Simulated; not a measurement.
Zr₂Ir: pressure and energy above lowest point against volume scale

Results calculated with an electronic-structure code, not measured. Free energy against uniform scaling of the volume at fixed shape and fractions; periodic cell, basis, potentials, k mesh and filling as listed.

The cell before it is scaled or strained (space group I4/mcm, No. 140):
```
CELL_PARAMETERS angstrom
-3.25090 3.25090 2.89680
3.25090 -3.25090 2.89680
3.25090 3.25090 -2.89680
ATOMIC_POSITIONS crystal
Zr 0.67397 0.17397 0.84795
Zr 0.32603 0.82603 0.15205
Zr 0.82603 0.67397 0.50000
Zr 0.17397 0.32603 0.50000
Ir 0.75000 0.75000 0.00000
Ir 0.25000 0.25000 0.00000
```

Settings of every row: functional PBE; dispersion none; potentials PAW; wave cutoff 571.44 eV; density cutoff 2285.8 eV; k mesh 6x6x6; k shift 0x0x0; occupations fermi dirac; smearing width 0.1 eV; spin none.

Limits: coarse k mesh, up to 40 meV an atom off; no spin-orbit coupling, which can matter with elements this heavy; the cell comes from a prototype or a list of computed structures and needn't be the stable phase.

```csv
row,volume scale,V (Å³/atom),pressure (GPa),energy above lowest point (meV/atom)
1,0.94,19.185,11.87,46.6
2,0.96,19.593,7.83,21.6
3,0.98,20.001,?,?
4,1,20.41,0.87,0
5,1.02,20.818,-2.11,1.6
6,1.04,21.226,-4.81,10.5
7,1.06,21.634,-7.25,25.9
```

Question: what pressure and energy above lowest point should row 3 give?

Worked fit of pressure. Take u = (V_r/V)^(2/3) − 1 with V_r = 20.614 Å³ an atom, which is twice the finite (Eulerian) strain; such expansions in the strain, on which the Birch-Murnaghan equation of state is built, carry the rest volume and the bulk modulus. The shown rows have u = 0.04906, 0.03445, 0.00665, -0.00654, -0.01932, -0.03168. Least squares give pressure = −0.657 + 225.93 × u + 577.3 × u² + 458 × u³ GPa; a parabola predicts inner rows, each left out in turn, worse (root mean square 0.0093 against 0.0011 GPa). All shown rows lie on it to the printed digit. The pressure vanishes at u = 0.0029, or V = 20.53 Å³ an atom, and there the bulk modulus at fixed shape and fractions is B = −V dP/dV = (2/3)(1 + u) dP/du = 153 GPa. Letting shape and atoms relax would as a rule lower it, by much in layered, chain or molecular crystals. The withheld row has u = 0.02033, so the fit gives −0.657 + 225.93 × (0.02033) + 577.3 × (0.02033)² + 458 × (0.02033)³ = 4.18 GPa.

The calculation gave 4.18 GPa. The fit meets it to the printed digit.

Worked fit of energy above lowest point. Take u = (V_r/V)^(2/3) − 1 with V_r = 20.614 Å³ an atom, which is twice the finite (Eulerian) strain; such expansions in the strain, on which the Birch-Murnaghan equation of state is built, carry the rest volume and the bulk modulus. The shown rows have u = 0.04906, 0.03445, 0.00665, -0.00654, -0.01932, -0.03168. Least squares give energy above lowest point = −0.15 − 125.8 × u + 21986 × u² meV/atom; a straight line predicts inner rows, each left out in turn, worse (root mean square 14 against 0.019 meV/atom). All shown rows lie on it to the printed digit. Its lowest point lies at u = 0.0029, or V = 20.53 Å³ an atom, and the curvature there gives the bulk modulus at fixed shape and fractions, B = (4/9)(1 + u)² E″(u)/V = 153 GPa. Letting shape and atoms relax would as a rule lower it, by much in layered, chain or molecular crystals. The withheld row has u = 0.02033, so the fit gives −0.15 − 125.8 × (0.02033) + 21986 × (0.02033)² = 6.4 meV/atom.

The calculation gave 6.4 meV/atom. The fit meets it to the printed digit.

Time and hardware: 7 timed runs behind this (inputs of 6 atoms) needed 9.7 to 11 s of wall time each (median 10 s), on one thread of Arm Neoverse V2. The hosts were shared, and the program was a development build.
